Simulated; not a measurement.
# Calculated 119Sn Mössbauer parameters for SnS

Cell: a computed structure from the Materials Project (it need not be an observed phase), ions relaxed with r2SCAN at fixed cell.

Space group Pnma (No. 62); a = 11.3920, b = 3.9569, c = 4.5328 Å.

```
site  Wyckoff  site symmetry       x       y       z
  Sn       4c            .m.  0.6215  0.2500  0.3668
   S       4c            .m.  0.3479  0.2500  0.0117
```

One atom of each set is listed.

All values are calculated (DFT, r2SCAN, plane waves and PAW, scalar-relativistic, 500 eV cutoff, Γ-centred 3×8×7 k-points, Fermi–Dirac smearing 0.01 eV), not measured.

Isomer shifts (against SnO₂) follow from the electron density at the nucleus, δ = α(ρ − ρ₀), with α = 0.093 mm s⁻¹ a₀³ and ρ₀ = 183072.84 a₀⁻³ from a line fitted to 8 measured compounds at this level of theory (rms miss 0.14 mm/s). ΔE_Q = ½eQV_zz(1 + η²/3)^½ with Q = -0.132 b for the 23.9 keV state.

Task: What would the 119Sn spectrum's parameters be?

Result: 

| site | atoms | first shell | ρ − ρ₀ (a₀⁻³) | δ (mm/s) | ΔE_Q (mm/s) | η |
| --- | --- | --- | --- | --- | --- | --- |
| Sn | 4 | 3 S at 2.64 Å | 35.5 | 3.30 | 1.15 | 0.33 |

The shift of Sn is typical of Sn(II), and the large splitting points to a stereochemically active lone pair.

Without spin–orbit coupling (the program notes it for Sn) the gradients can shift by some per cent, and by up to a factor of two, as the program warns. With these PAW files V_zz is typically within 2 to 3 % of all-electron values, but misses above 10 % occur on Sn. Shifts outside the range of the fitted compounds (-0.5 to 3.2 mm/s for Sn) are extrapolations.

Timing: the run behind this (8 atoms in its input) took 6.8 min of wall time on one thread of Arm Neoverse N1, with a peak memory of 1.2 GiB. Launch command: `dft run input.yaml --threads 1 --pin off --max-ram 3072MiB --backend cpu --events-out ev --progress --plain --runs-dir out`. The host was shared, and the program was a development build.
